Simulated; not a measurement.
**Electric field gradients in Ge2Pt**

The calculation used DFT PBE, scalar-relativistic, plane waves, PAW. Plane waves to 420 eV; Γ-centred k mesh 6×6×12; Fermi-Dirac smearing of 0.15 eV. No spin polarisation.

Equilibrium structure at this level:
```xyz
6
Lattice="5.8008 0.0000 0.0000 0.0000 6.2797 0.0000 0.0000 0.0000 3.0163" Properties=species:S:1:pos:R:3 pbc="T T T"
Ge    0.9842    3.9439    0.0000
Ge    4.8165    2.3358    0.0000
Ge    1.9161    0.8041    1.5081
Ge    3.8846    5.4757    1.5081
Pt    0.0000    0.0000    0.0000
Pt    2.9004    3.1399    1.5081
```

In a metal these results depend on the k mesh and the smearing. Spin–orbit coupling is left out, which matters for gradients at heavy nuclei.

Task: Give V_zz (10²¹ V/m²) and the asymmetry η at each distinct site.

Result:
```csv
atom,V_zz,η
Ge (atom 1),8.56,0.84
Pt (atom 5),14.72,0.23
```

Cost: 1 run of about 1.2 core-minutes, on Intel Xeon Processor @ 2.50GHz (Skylake/Cascade Lake) (shared hosts).